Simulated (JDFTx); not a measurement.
The system is Ho.

```
Ho
1.0
     3.57730    0.00000    0.00000
    -1.78865    3.09803    0.00000
     0.00000    0.00000    5.61580
Ho
2
Direct
  0.66667 0.33333 0.75000
  0.33333 0.66667 0.25000
```

* Program: JDFTx 1.7.0 (patched build)
* Task: single point
* Functional: PBE
* Potentials or basis: PseudoDojo-SR-PBE-0.4 3+ lanthanide files
* Cutoff: 680 eV
* Density cutoff: 5442 eV
* k mesh: 9 × 9 × 5
* Occupations: fermi-dirac, width 0.05 eV
* Spin: no spin polarisation

On this cell: largest force under 0.003 eV/Å; band gap on the k mesh none (metal or under the smearing width).

The same run follows on a disturbed copy (atoms moved at random, drawn with an rms of 0.05 Å):

```
CELL_PARAMETERS angstrom
3.57730 0.00000 0.00000
-1.78865 3.09803 0.00000
0.00000 0.00000 5.61580
ATOMIC_POSITIONS crystal
Ho 0.66014 0.32243 0.74660
Ho 0.32466 0.65895 0.24798
```

What changes?

The energy (extrapolated to zero smearing) moves by +0.2 meV/atom; largest force 0.037 eV/Å; band gap on the k mesh none (metal or under the smearing width).

Forces in eV/Å, atoms in the order of the input:
```
Ho  -0.020  0.015  0.028
Ho   0.020 -0.015 -0.028
```

Caveats: the empty levels aren't tightly converged; the 4f electrons are frozen in the core as for a trivalent ion, so they carry no moment and show no levels.

Cost: of two timed runs behind this (PBE single point; inputs of 2 atoms), the shorter took 53 s of wall time and the longer 4.9 min, on one thread of Arm Neoverse V1. Launch command: `jdftx -c 1 -i Ho.in -o Ho.out`. The hosts were shared with other jobs.
